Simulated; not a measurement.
# Energy ranking of ErB2 structures

Computed with an electronic-structure code, DFT PBE, scalar-relativistic, plane waves, PAW, and for the lanthanide a 4f-in-core norm-conserving potential. Settings: cutoff 770 eV, Γ-centred meshes spaced at most about 0.3 Å⁻¹, and about 0.25 Å⁻¹ or finer for metals (2π included), Gaussian smearing. No spin polarisation.

The zero of energy is the elements' standard structures at the same level; no fitted shifts are applied.

All energies are static (0 K, no zero-point motion). The comparison covers the computed candidates alone.

Invented guesses and database cells were relaxed alike, and ends that match in structure were merged. ΔE counts from the first row. Coordination counts B atoms around Er (those within 1.25 times the shortest such distance or 1.15 times the sum of covalent radii, 1.27 where that leaves under three; a plus sign parts nearer from farther groups). The ends were matched against large subsets of the Crystallography Open Database and the Materials Project, so a missing match doesn't prove that a structure is unreported.

```json
{"#": "1", "reached from": "a cell as deposited in COD", "type and space group": "AlB2, P6/mmm (No. 191)", "atoms": "3", "Å³/atom": "11.7", "coordination": "Er 12", "ΔE (meV/atom)": "0", "gap on mesh (eV)": "0.00", "in databases": "COD"}
{"#": "2", "reached from": "random cell", "type and space group": "Cmcm (No. 63)", "atoms": "6", "Å³/atom": "13.5", "coordination": "Er 9", "ΔE (meV/atom)": "241", "gap on mesh (eV)": "0.00", "in databases": "no match"}
{"#": "3", "reached from": "random cell", "type and space group": "I4/mmm (No. 139)", "atoms": "3", "Å³/atom": "13.6", "coordination": "Er 4+8", "ΔE (meV/atom)": "331", "gap on mesh (eV)": "0.00", "in databases": "no match"}
```

The lowest: Space group P6/mmm (No. 191), hexagonal, a = 3.268 Å, c = 3.790 Å. Around Er lie 12 B at 2.67 Å; around B lie 3 B at 1.89 Å and 6 Er at 2.67 Å. Its energy over the elements is −0.63 eV/atom. It is a structure that the Crystallography Open Database (COD) lists.

```
Er B
1.0
     3.26793    0.00000    0.00000
    -1.63396    2.83011    0.00000
     0.00000    0.00000    3.78959
Er B
1 2
Direct
  0.00000 0.00000 0.00000
  0.33333 0.66667 0.50000
  0.66667 0.33333 0.50000
```

The second: Space group Cmcm (No. 63), orthorhombic, a = 3.728 Å, b = 11.365 Å, c = 3.813 Å. Er has 9 B at 2.67–2.68 Å; around B on a site of symmetry m2m lie 2 B at 1.66 Å and 5 Er at 2.67–2.68 Å; around B on a site of symmetry 2/m lie 2 B at 1.66 Å, 2 B at 1.91 Å and 4 Er at 2.67 Å. Counting B atoms around Er, the first has Er 12 and the second has Er 9. The first holds B–B nets (shortest 1.89 Å); the second holds B–B chains (shortest 1.66 Å). Cells relaxed within their symmetry can be saddle points.

```cif
data_structure
_symmetry_space_group_name_H-M 'P 1'
_symmetry_Int_Tables_number 1
_cell_length_a 5.9802
_cell_length_b 5.9802
_cell_length_c 3.8132
_cell_angle_alpha 90.000
_cell_angle_beta 90.000
_cell_angle_gamma 143.673
_cell_volume 80.79
loop_
_atom_site_label
_atom_site_type_symbol
_atom_site_fract_x
_atom_site_fract_y
_atom_site_fract_z
_atom_site_occupancy
Er1 Er 0.85453 0.14547 0.75000 1
Er2 Er 0.14547 0.85453 0.25000 1
B1 B 0.61915 0.38085 0.75000 1
B2 B 0.38085 0.61915 0.25000 1
B3 B 0.50000 0.50000 0.00000 1
B4 B 0.50000 0.50000 0.50000 1
```

Some types were kept out of the candidates beforehand, so the set may lack a known form.

The lanthanide is trivalent by construction, without f bands, f moments or other valences. The reference runs of the other elements, and any phases without the lanthanide, used 420 eV, which shifts energies against them by under 10 meV/atom. The lanthanide's reference is the lowest of its hcp, dhcp and fcc cells.
